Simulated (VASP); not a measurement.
# KI (Fm-3m) in VASP: settings compared

Aim: see how the results for KI move with the level of theory and the settings. Levels: PBE, r2SCAN. Tasks: single point.

Program: VASP 6.6.1. These are calculated values, not measurements. Logs are shortened: lines on timing, memory, paths and dates and some standing lists are left out, and cuts for length are marked.

**The experiment to reproduce.**

A printed reference work, monograph reports, for a bulk crystal of KI: band gap 6.32 eV.

How close the calculation comes is told below.

### Step 1. The cell of the first run

Symmetry: Fm-3m, No. 225, cubic system. Conventional cell: a = 7.089 Å, b = 7.089 Å, c = 7.089 Å, α = 90.00°, β = 90.00°, γ = 90.00°. Within 4.7 Å of K (site symmetry m-3m) lie 6 I at 3.54 Å. I (site symmetry m-3m) has 6 K at 3.54 Å within 4.7 Å.

### Step 2. Single point, PBE

INCAR reads:

```
SYSTEM = KI
  PREC = Accurate
  ENCUT = 500
  EDIFF = 1E-6
  ISMEAR = 0
  SIGMA = 0.01
  LREAL = .FALSE.
  LASPH = .TRUE.
  NELM = 120
  ALGO = Normal
  ISIF = 2
  LWAVE = .FALSE.
  LCHARG = .FALSE.
  GGA = PE
  NBANDS = 15
  GGA_COMPAT = .FALSE.
```

KPOINTS reads:

```
Automatic mesh
0
G
  6 6 6
  0 0 0
```

POSCAR reads:

```
KI
1.0
    0.0000000000      3.5445661365      3.5445661365
    3.5445661365      0.0000000000      3.5445661365
    3.5445661365      3.5445661365      0.0000000000
K I
1 1
Direct
    0.0000000000      0.0000000000      0.0000000000
    0.5000000000      0.5000000000      0.5000000000
```

Potentials or basis: VASP PAW PBE potentials, release 64 (K_sv, I).

Command:

```bash
cat potpaw_PBE.64/K_sv/POTCAR potpaw_PBE.64/I/POTCAR > POTCAR
mpirun -np 1 vasp_std > vasp.out
```

OUTCAR:

```text
SYSTEM = KI
   PREC = Accurate
   ENCUT = 500
   EDIFF = 1E-6
   ISMEAR = 0
   LREAL = .FALSE.
   LASPH = .TRUE.
   NELM = 120
   ISIF = 2
   GGA = PE

 ion  position               nearest neighbor table
   1  0.000  0.000  0.000-   2 3.54   2 3.54   2 3.54   2 3.54   2 3.54   2 3.54
   2  0.500  0.500  0.500-   1 3.54   1 3.54   1 3.54   1 3.54   1 3.54   1 3.54

  LATTYP: Found a face centered cubic cell.
 ALAT       =     7.0891322730

  Lattice vectors:

 A1 = (   0.0000000000,   3.5445661365,   3.5445661365)
 A2 = (   3.5445661365,   0.0000000000,   3.5445661365)
 A3 = (   3.5445661365,   3.5445661365,   0.0000000000)

Analysis of symmetry for initial positions (statically):
=====================================================================
 Subroutine PRICEL returns:
 Original cell was already a primitive cell.

 Routine SETGRP: Setting up the symmetry group for a
 face centered cubic supercell.

 Subroutine GETGRP returns: Found 48 space group operations
 (whereof 48 operations were pure point group operations)
 out of a pool of 48 trial point group operations.

The static configuration has the point symmetry O_h .

Analysis of symmetry for dynamics (positions and initial velocities):
=====================================================================
 Subroutine PRICEL returns:
 Original cell was already a primitive cell.

 Routine SETGRP: Setting up the symmetry group for a
 face centered cubic supercell.

 Subroutine GETGRP returns: Found 48 space group operations
 (whereof 48 operations were pure point group operations)
 out of a pool of 48 trial point group operations.

The dynamic configuration has the point symmetry O_h .

 Subroutine INISYM returns: Found 48 space group operations
 (whereof 48 operations are pure point group operations),
 and found     1 'primitive' translations

----------------------------------------------------------------------------------------

                                     Primitive cell

  volume of cell :      89.0675

  direct lattice vectors                    reciprocal lattice vectors
     0.000000000  3.544566136  3.544566136    -0.141060988  0.141060988  0.141060988
     3.544566136  0.000000000  3.544566136     0.141060988 -0.141060988  0.141060988
     3.544566136  3.544566136  0.000000000     0.141060988  0.141060988 -0.141060988

  length of vectors
     5.012773503  5.012773503  5.012773503     0.244324798  0.244324798  0.244324798

  position of ions in fractional coordinates (direct lattice)
     0.000000000  0.000000000  0.000000000
     0.500000000  0.500000000  0.500000000

  ion indices of the primitive-cell ions
   primitive index   ion index
                 1           1
                 2           2

----------------------------------------------------------------------------------------

 KPOINTS: Automatic mesh

Automatic generation of k-mesh.
 Grid dimensions read from file:
 generate k-points for:    6    6    6

 Generating k-lattice:

  Cartesian coordinates                     Fractional coordinates (reciprocal lattice)
    -0.023510165  0.023510165  0.023510165     0.166666667  0.000000000  0.000000000
     0.023510165 -0.023510165  0.023510165     0.000000000  0.166666667  0.000000000
     0.023510165  0.023510165 -0.023510165     0.000000000  0.000000000  0.166666667

  Length of vectors
     0.040720800  0.040720800  0.040720800

  Shift w.r.t. Gamma in fractional coordinates (k-lattice)
     0.000000000  0.000000000  0.000000000

 Subroutine IBZKPT returns following result:
 ===========================================

 Found     16 irreducible k-points:

 Following reciprocal coordinates:
            Coordinates               Weight
  0.000000  0.000000  0.000000      1.000000
  0.166667  0.000000  0.000000      8.000000
  0.333333  0.000000  0.000000      8.000000
  0.500000  0.000000  0.000000      4.000000
  0.166667  0.166667  0.000000      6.000000
  0.333333  0.166667  0.000000     24.000000
[... 8 lines left out ...]
 -0.333333  0.333333  0.166667     24.000000
 -0.333333  0.500000  0.166667     12.000000
   k-points           NKPTS =     16   k-points in BZ     NKDIM =     16   number of bands    NBANDS=     15
   number of dos      NEDOS =    301   number of ions     NIONS =      2
   total plane-waves  NPLWV =  64000
   dimension x,y,z NGX =    40 NGY =   40 NGZ =   40
   dimension x,y,z NGXF=    80 NGYF=   80 NGZF=   80
   ions per type =               1   1
   NGX,Y,Z   is equivalent  to a cutoff of  13.27, 13.27, 13.27 a.u.
   NGXF,Y,Z  is equivalent  to a cutoff of  26.53, 26.53, 26.53 a.u.
 SYSTEM =  KI
   PREC   = accura    normal or accurate (medium, high low for compatibility)
   ISTART =      0    job   : 0-new  1-cont  2-samecut
   ICHARG =      2    charge: 1-file 2-atom 10-const
   ISPIN  =      1    spin polarized calculation?
   LNONCOLLINEAR =      F non collinear calculations
   LSORBIT =      F    spin-orbit coupling
   LASPH  =      T    aspherical Exc in radial PAW
   ENCUT  =  500.0 eV  36.75 Ry    6.06 a.u.   9.14  9.14  9.14*2*pi/ulx,y,z
   NELM   =    120;   NELMIN=  2; NELMDL= -5     # of ELM steps
   EDIFF  = 0.1E-05   stopping-criterion for ELM
   LREAL  =      F    real-space projection
   EDIFFG = 0.1E-04   stopping-criterion for IOM
   NSW    =      0    number of steps for IOM
   IBRION =     -1    ionic relax: 0-MD 1-quasi-New 2-CG
   NFREE  =      0    steps in history (QN), initial steepest desc. (CG)
   ISIF   =      2    stress and relaxation
   ISYM   =      2    0-nonsym 1-usesym 2-fastsym
   POTIM  = 0.5000    time-step for ionic-motion
   TEBEG  =    0.0;   TEEND  =   0.0 temperature during run
   PSTRESS=    0.0 pullay stress
   NELECT =      16.0000    total number of electrons
   NUPDOWN=      -1.0000    fix difference up-down
   EMIN   =  10.00;   EMAX   =-10.00  energy-range for DOS
   EFERMI =   0.00;   METHOD = LEGACY
   ISMEAR =     0;   SIGMA  =   0.01  broadening in eV -4-tet -1-fermi 0-gaus
   EFERMI_NEDOS =   21; number of points for ismear=-14 and -15
   IALGO  =     38    algorithm
   IMIX   =      4    mixing-type and parameters
     AMIX     =   0.40;   BMIX     =  1.00
     AMIX_MAG =   1.60;   BMIX_MAG =  1.00
  volume/ion in A,a.u.               =      44.53       300.53
  Fermi-wavevector in a.u.,A,eV,Ry     =   0.923723  1.745583 11.609363  0.853264
  Thomas-Fermi vector in A             =   2.049391
   LORBIT       =      0    0 simple, 1 ext, 2 COOP (PROOUT), +10 PAW based schemes
   GGA     = PE    functional components
   LHFCALC =     F    Hartree Fock is set to
   AEXX    =    0.0000 exact exchange contribution
   IVDW    =     0    specifies the selected vdW correction
   LEPSILON=     F    determine dielectric tensor
   LRPA    =     F    only Hartree local field effects (RPA)
 non-spin polarized calculation
 Gauss-broadening in eV      SIGMA  =   0.01
  energy-cutoff  :      500.00
  volume of cell :       89.07
 maximum number of plane-waves:      2285
 NGX is ok and might be reduce to    40
   NGX = 19   NGY = 19   NGZ = 19

 number of electron      15.9999999 magnetization

 Free energy of the ion-electron system (eV)
  ---------------------------------------------------
  ext. energy  EPLUGINS =         0.00000000
  ---------------------------------------------------
  free energy    TOTEN  =        -5.55939912 eV

  energy without entropy =       -5.55939912  energy(sigma->0) =       -5.55939912

 E-fermi :  -0.4150     XC(G=0):  -7.1389

 val. band max:       -0.4673461024   @ k =   0.0000   0.0000   0.0000
 cond. band min:       3.4721161967   @ k =   0.0000   0.0000   0.0000
 fundamental gap:      3.9394622991
 Fermi energy:        -0.4150366036

 k-point     1 :       0.0000    0.0000    0.0000
  band No.  band energies     occupation
      1     -28.9871      2.00000
      2     -12.4733      2.00000
      3     -12.4733      2.00000
      4     -12.4733      2.00000
      5     -10.9546      2.00000
      6      -0.4673      2.00000
      7      -0.4673      2.00000
      8      -0.4673      2.00000
      9       3.4721      0.00000
     10       6.0335      0.00000
     11       6.0335      0.00000
     12       6.0335      0.00000
     13       6.7439      0.00000
     14       6.7439      0.00000
     15       9.3088      0.00000

 k-point     2 :       0.1667    0.0000    0.0000
  band No.  band energies     occupation
      1     -28.9866      2.00000
      2     -12.5113      2.00000
      3     -12.4738      2.00000
      4     -12.4738      2.00000
      5     -10.8858      2.00000
      6      -0.8777      2.00000
      7      -0.5553      2.00000
      8      -0.5553      2.00000
      9       4.0901      0.00000
     10       5.9510      0.00000
     11       6.3215      0.00000
     12       6.3215      0.00000
     13       7.0557      0.00000
     14       7.0557      0.00000
     15      10.1683      0.00000

 k-point     3 :       0.3333    0.0000    0.0000
  band No.  band energies     occupation
      1     -28.9857      2.00000
      2     -12.5799      2.00000
      3     -12.4750      2.00000
      4     -12.4750      2.00000
      5     -10.7539      2.00000
      6      -1.5043      2.00000
      7      -0.7187      2.00000
      8      -0.7187      2.00000
      9       4.8650      0.00000
     10       6.5278      0.00000
     11       7.0184      0.00000
     12       7.0184      0.00000
     13       7.8806      0.00000
     14       7.8806      0.00000
     15       9.1719      0.00000
[... 199 lines left out ...]
 k-point    15 :      -0.3333    0.3333    0.1667
  band No.  band energies     occupation
      1     -28.9847      2.00000
      2     -12.5528      2.00000
      3     -12.4966      2.00000
      4     -12.4874      2.00000
      5     -10.7423      2.00000
      6      -1.4171      2.00000
      7      -1.0944      2.00000
      8      -0.9020      2.00000
      9       5.7880      0.00000
     10       6.1279      0.00000
     11       6.5281      0.00000
     12       7.7543      0.00000
     13       8.2786      0.00000
     14       8.7170      0.00000
     15       9.3911      0.00000

 k-point    16 :      -0.3333    0.5000    0.1667
  band No.  band energies     occupation
      1     -28.9846      2.00000
      2     -12.5133      2.00000
      3     -12.5100      2.00000
      4     -12.4971      2.00000
      5     -10.7740      2.00000
      6      -1.3241      2.00000
      7      -1.0200      2.00000
      8      -1.0004      2.00000
      9       5.2045      0.00000
     10       5.8954      0.00000
     11       6.9220      0.00000
     12       7.8180      0.00000
     13       8.0591      0.00000
     14       9.1469      0.00000
     15       9.5683      0.00000

------------------------ aborting loop because EDIFF is reached ----------------------------------------

  FORCE on cell =-STRESS in cart. coord.  units (eV):
  Direction    XX          YY          ZZ          XY          YZ          ZX
  --------------------------------------------------------------------------------------
  -------------------------------------------------------------------------------------
  Total        0.2727291      0.2727291      0.2727291     -0.0000000      0.0000000     -0.0000000
  in kB        4.9059457      4.9059457      4.9059457     -0.0000000      0.0000000     -0.0000000
  external PRESSURE =       4.9059457 kB  Pullay stress =       0.0000000 kB

 VOLUME and BASIS-vectors are now :
 -----------------------------------------------------------------------------
  energy-cutoff  :      500.00
  volume of cell :       89.07
      direct lattice vectors                 reciprocal lattice vectors
     0.000000000  3.544566136  3.544566136    -0.141060988  0.141060988  0.141060988
     3.544566136  0.000000000  3.544566136     0.141060988 -0.141060988  0.141060988
     3.544566136  3.544566136  0.000000000     0.141060988  0.141060988 -0.141060988

 POSITION                                       TOTAL-FORCE (eV/Angst)
 -----------------------------------------------------------------------------------
      0.00000      0.00000      0.00000         0.000000      0.000000      0.000000
      3.54457      3.54457      3.54457        -0.000000     -0.000000     -0.000000
 -----------------------------------------------------------------------------------
    total drift:                                0.000000     -0.000000     -0.000000

  FREE ENERGIE OF THE ION-ELECTRON SYSTEM (eV)
  ---------------------------------------------------
  free  energy   TOTEN  =        -5.5593991222 eV

  energy  without entropy=       -5.5593991222  energy(sigma->0) =       -5.55939912
```

Run time: 20 s. Hardware: 1 thread of Intel Xeon Platinum 8375C at 2.90GHz (Ice Lake), shared host; peak memory 0.24 GiB.

What came out:

- Free energy: -5.5594 eV
- Pressure: 0.5 GPa
- Band gap on the k mesh: 3.94 eV

Caveat: spin-orbit coupling is left out, which moves the levels of the heavy elements.

### Step 3. Single point, r2SCAN

POSCAR is that of step 2.

INCAR.step1 reads:

```
PREC = Accurate ; ENCUT = 550
ISMEAR = 0 ; SIGMA = 0.01
LREAL = F ; LASPH = T
NELM = 120 ; NBANDS = 15
GGA = PE ; ALGO = Normal
EDIFF = 1E-5 ; LWAVE = T
LCHARG = F ; GGA_COMPAT = F
```

INCAR.step2 reads:

```
PREC = Accurate ; ENCUT = 550
EDIFF = 1E-6 ; ISMEAR = 0
SIGMA = 0.01 ; LREAL = F
LASPH = T ; NELM = 120
ALGO = Normal ; ISIF = 2
LWAVE = F ; LCHARG = F
METAGGA = R2SCAN ; LMIXTAU = T
NBANDS = 15 ; ISTART = 1
GGA_COMPAT = F
```

KPOINTS reads:

```
regular mesh
0
Gamma
  4 4 4
```

Potentials or basis: VASP PAW PBE potentials, release 64 (K_sv, I).

Command:

```bash
cat potpaw_PBE.64/K_sv/POTCAR potpaw_PBE.64/I/POTCAR > POTCAR
cp INCAR.step1 INCAR
mpirun -np 1 vasp_std > vasp.out
cp INCAR.step2 INCAR
mpirun -np 1 vasp_std > vasp.out
```

Wall time 62 s (1 thread of Intel Xeon Platinum 8375C at 2.90GHz (Ice Lake), shared host); peak memory 0.26 GiB.

It converged, with:

* Free energy: -33.9843 eV
* Pressure: 0.0 GPa
* Band gap on the k mesh: 4.58 eV

Levels at points of the mesh, in eV from the valence-band top:
| k point | band 6 | band 7 | band 8 | band 9 | band 10 | band 11 |
| --- | --- | --- | --- | --- | --- | --- |
| (0.00, 0.00, 0.00) | 0.00 | 0.00 | 0.00 | 4.58 | 7.05 | 7.05 |
| (0.50, 0.00, 0.00) | -1.30 | -0.33 | -0.33 | 6.01 | 8.31 | 8.75 |
| (0.50, 0.50, 0.00) | -1.00 | -0.37 | -0.37 | 5.39 | 6.47 | 8.82 |

Caveat: the PAW data sets were made with another functional, which shifts forces and pressure a little; spin-orbit coupling is left out, which moves the levels of the heavy elements.

### Step 4. How close it comes

Step 2. A measured gap of KI is 6.32 eV (a printed reference work, monograph); the calculated 3.94 eV misses it by -2.38 eV. Spin-orbit coupling on I is left out. The value is that of PBE, without temperature or zero-point motion. Semilocal functionals fall short of measured gaps as a rule.

Step 3. Against the measured gap of KI, 6.32 eV (a printed reference work, monograph), the calculated 4.58 eV is off by -1.74 eV. Spin-orbit coupling on I is left out. The value is that of r2SCAN, without temperature or zero-point motion.
